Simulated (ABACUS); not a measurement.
Ti2O under changes of volume

One of the cells (11.596 Å³/atom); the others are scaled copies at fixed shape and fractional positions:

```xyz
3
Lattice="2.9194 0.0000 0.0000 -1.4597 2.5283 0.0000 0.0000 0.0000 4.7130" Properties=species:S:1:pos:R:3 pbc="T T T"
Ti    0.0000    1.6855    3.3993
Ti    1.4597    0.8428    1.3137
O     0.0000    0.0000    0.0000
```

* Program: ABACUS 3.10.1
* Functional: PBE
* Potentials or basis: PseudoDojo NC SR 0.4.1 PBE standard
* Cutoff: 1143 eV
* Density cutoff: 4572 eV
* Basis: plane waves
* k mesh: 10 × 10 × 6
* Occupations: fermi-dirac, width 0.05 eV
* Spin: no spin polarisation

| volume (Å³/atom) | energy over the lowest point (meV/atom) | pressure (GPa) | largest force (eV/Å) |
| --- | --- | --- | --- |
| 10.900 | 107.96 | 27.8 | 1.175 |
| 11.132 | 72.03 | 21.9 | 1.151 |
| 11.364 | 44.22 | 16.5 | 1.141 |
| 11.596 | 23.78 | 11.7 | 1.128 |
| 11.828 | ? | ? | ? |
| 12.059 | 2.27 | 3.4 | 1.095 |
| 12.291 | 0.00 | -0.2 | 1.076 |

Q: What does the run at 11.828 Å³/atom give?

A: Energy over the lowest point 10.01 meV/atom; pressure 7.3 GPa; largest force 1.113 eV/Å.

Worked out: A Birch-Murnaghan fit of order 3 (a polynomial in V^(-2/3)) to the other rows has its minimum at 12.28 Å³/atom with B0 = V·E''(V) = 183 GPa and B' = 4.1 at fixed shape and positions, which overstates the stiffness. It gives 9.99 meV/atom at 11.828 Å³/atom, against the run's 10.01, and -dE/dV = 7.4 GPa, against 7.3.

Energies are extrapolated to zero smearing.

Caveats: there are fewer bands than atomic start orbitals, so a level may be missed at k points of high symmetry; forces of over 1 eV/Å show positions far from the minimum, so gaps and moduli don't describe the material at rest.

Cost: 7 timed runs behind this (PBE equation of state; inputs of 3 atoms) took 4.5 to 10 s of wall time each (median 10 s), on 4 MPI ranks of AMD EPYC 9R45 (Zen 5). Launch command: `OMP_NUM_THREADS=1 mpirun -np 4 abacus > log`. The hosts were shared with other jobs.
